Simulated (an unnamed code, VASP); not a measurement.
## CuNi in VASP and in the unnamed code

```xyz
2
Lattice="2.4716 0.0000 0.0000 -1.2358 2.1404 0.0000 0.0000 0.0000 4.1000" Properties=species:S:1:pos:R:3 pbc="T T T"
Cu    0.0000    0.0000    2.0500
Ni    1.2358    0.7135    0.0000
```

The cell comes from a database or a generator and needn't be the stable form of this composition.

Alike in both runs: task single point; functional LDA; k mesh 12 × 12 × 7; occupations gaussian, width 0.05 eV; collinear spin, ferromagnetic start.

|  | VASP | unnamed code |
| --- | --- | --- |
| version | VASP 6.6.1 | unnamed code |
| potentials or method | VASP PAW LDA potentials, release 64 (Cu, Ni) | unnamed-code PAW |
| plane-wave cutoff (eV) | 520 | 420 |
| valence electrons in the cell | 21 | 37 |

The unnamed code gave:

* gap on the k mesh at the Fermi level (eV): none
* pressure (GPa): -8.5
* largest component of the traceless stress (GPa): 0.57
* net moment per atom (μB): 0.00

Estimate VASP's values.

gap on the k mesh at the Fermi level (eV): none; pressure (GPa): -8.0; largest component of the traceless stress (GPa): 0.47; net moment per atom (μB): 0.00.

A gap of «none» marks a metal or a gap that the smearing closes. The two sets of potentials don't hold the same shells in valence.

Caveats: the PAW data sets come from PBE, with cores solved anew for the run's functional, which leaves a small shift of forces and pressure (unnamed code); the starting moments weren't kept (unnamed code).

Cost of the runs:

- unnamed code: 5.7 s of wall time on 2 threads of an Intel Xeon Platinum 8488C (Sapphire Rapids), started by `dft run input.yaml --threads 2 --pin off --max-ram 5632MiB --backend cpu --events-out ev --progress --plain --runs-dir out`.

Each run was timed once on a host shared with other jobs, which can slow it. A time includes anything else that the run computed. The unnamed code was a development build.
